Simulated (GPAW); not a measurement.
Runs of GPAW 26.7.0 on BiO. Symmetry: R3m, No. 160, trigonal system. The conventional cell has a = 4.000 Å, b = 4.000 Å, c = 9.367 Å, α = 90.00°, β = 90.00°, γ = 120.00°. Around Bi (site symmetry 3m) lie 4 O at 2.41 to 2.44 Å. O (site symmetry 3m) is surrounded by 4 Bi at 2.41 to 2.44 Å. The cell comes from a database or a generator and needn't be the stable form of this composition.

```csv
level,gap on the mesh (eV),pressure (GPa),relaxed volume (Å³/atom),largest force (eV/Å)
PBEsol+D4,none,0.0,20.51,-
PBEsol+D3,none,-0.1,20.66,0.01
PBEsol,none,-0.1,20.85,0.01
PBEsol+D3(BJ),none,0.0,(b),-
PBEsol+D3(BJ)+ATM,none,0.0,(a),-
```

Alike in all rows: task relaxation of cell and atoms; potentials or basis PAW data sets generated in the run's folder for this functional, pw; no spin polarisation; cell relaxed; k mesh 6 × 6 × 6; cutoff (eV) 800; smearing fermi-dirac 0.05 eV.

Task: Fill in the values left out.

Result: (a) 20.39; (b) 20.34.

Caveats: the real-space grid changes only in steps as the cell moves; spin-orbit coupling is left out, which moves the levels of the heavy elements; an odd number of electrons without spin polarisation forces a metal; a magnetic or distorted state may lie lower; pairwise dispersion overbinds metals, which lowers pressure and volume (some runs).

A k mesh can miss the band edges, and the runs leave out spin-orbit coupling on Bi.

A gap of «none» marks a metal or a gap under the smearing width.

Time and hardware: 5 timed runs behind this (inputs of 2 atoms) took 1.8 to 2.3 min of wall time each (median 1.8 min), on one thread of Arm Neoverse V2. Among them: PBEsol+D3(BJ) cell relaxation, 1.8 min; PBEsol+D3 cell relaxation, 1.8 min; PBEsol+D4 cell relaxation, 1.8 min; PBEsol cell relaxation, 2.3 min. This isn't a like-for-like benchmark. The hosts were shared with other jobs.
